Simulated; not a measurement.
Run, RbYbO$_{2}$

The input, for the program (plane waves, PAW):

```yaml
crystal:
  lattice:
    - [1.722324, 2.983146, 0.0]
    - [-1.722324, 2.983146, 0.0]
    - [0.0, -1.988764, 6.478494]
  atoms:
    - { symbol: Rb, position: [0.0, 0.0, 0.0] }
    - { symbol: O, position: [0.223, 0.223, 0.669] }
    - { symbol: O, position: [0.777, 0.777, 0.331] }
    - { symbol: Yb, position: [0.5, 0.5, 0.5] }
kpoints:
  mp_grid: { grid: [6, 6, 6], shift: [0, 0, 0] }
  band_path:
    path:
      - [0.0, 0.0, 0.0]
      - [0.0, 0.0, 0.5]
      - [0.31762724, -0.31762724, 0.5]
      - [0.31762724, -0.36474551, 0.18237276]
      - [0.5, 0.0, 0.0]
      - [0.0, 0.0, 0.0]
      - [0.34118638, -0.34118638, 0.0]
      - [0.31762724, -0.34118638, 0.34118638]
      - [0.0, -0.5, 0.5]
      - [0.0, 0.0, 0.0]
    npoints: 6
magnetization:
  spin_polarized: false
scf:
  occupations: { method: fermi_dirac }
  lower_state_search: "off"
  max_iter: 200
hamiltonian:
  pseudopotentials: { kind: paw }
  xc: pbe
basis:
  ecutwfc: 420
  fft_grid_basis: typed
output:
  forces: true
  stress: true
  eigenvalues: true
  bader: true
  populations: true
  elf: true
  write_potential: true
  volumetric_format: npy
  dos:
    e_range: [-12, 8]
    de: 0.05
    projected: { site_lists: { O: [O], Rb: [Rb], Yb: [Yb] } }
checkpoint:
  read: saved_state
```

The saved state is an earlier solution for the same cell, perhaps on another mesh. 

Parts of the output:

```
SCF iter   1: F=—  Δρ=1.46e-3  dr2=1.15e-3
SCF iter   2: F=—  Δρ=9.50e-4  dr2=5.78e-4
SCF iter   3: F=—  Δρ=4.51e-4  dr2=5.61e-5
SCF iter   4: F=—  Δρ=6.61e-4  dr2=2.12e-4
SCF iter   5: F=—  Δρ=4.54e-4  dr2=1.31e-4
SCF iter   6: F=—  Δρ=1.98e-4  dr2=1.66e-5
SCF iter   7: F=—  Δρ=1.80e-5  dr2=1.31e-7
SCF iter   8: F=-18201.4845 eV  Δρ=1.18e-5  dr2=8.05e-8
Free energy (F): -18201.4845 eV
Harris-Foulkes:  -18201.4845 eV  (|F-HF|=1.06e-7)
Internal energy: -18201.2525 eV  (E = F + TS)
E sigma→0 (E₀):  -18201.3685 eV
Entropy (-TS):   -0.2320 eV (-58.009 meV/atom)
Fermi energy:    10.2521 eV
--- Per-component energies (eV) ---
  E_band       = 4.8265
  E_kinetic    = 915.5215
  E_local      = -8498.2345  (includes V_loc(G=0)·N_el)
  E_nonlocal   = 780.5862
  E_hartree    = 3652.1948
  E_xc         = -451.9480
  E_vxc        = -542.3683  (∫ρ·V_xc dr)
  E_paw        = -10265.2422  (= ΣΔE_a)
  E_vpaw       = 44.9473  (= ΣTr[D̂ρ^β])
  E_aug_tail   = 0.0049  (compensation charges beyond the density's cutoff)
  E_ewald      = -4334.1351
  E_smearing   = -0.2320  (= −TS)
--- Stress (GPa, compression-positive) ---
        3.1246       0.0000       0.0000
        0.0000       3.1246       0.0000
        0.0000       0.0000       3.0956
  P = ⅓ Tr σ = 3.1149 GPa (31.149 kbar)
--- Löwdin populations: 4 sites ---
  site symbol       q [e]
     0     Rb      8.0393
     1      O      6.6960
     2      O      6.6960
     3     Yb     23.3862
  spilling = 0.0041 (of n_electrons = 45.0000)
```

Origin: a database entry at a rescaled volume. Caveats: no spin polarisation, so a magnetic state may lie lower; the k mesh is coarse if the cell is a metal; f levels without a U or exact exchange are poorly placed.

Time and hardware: the run behind this (4 atoms in its input) took 30 s on one thread (processor not recorded). The program was a development build.
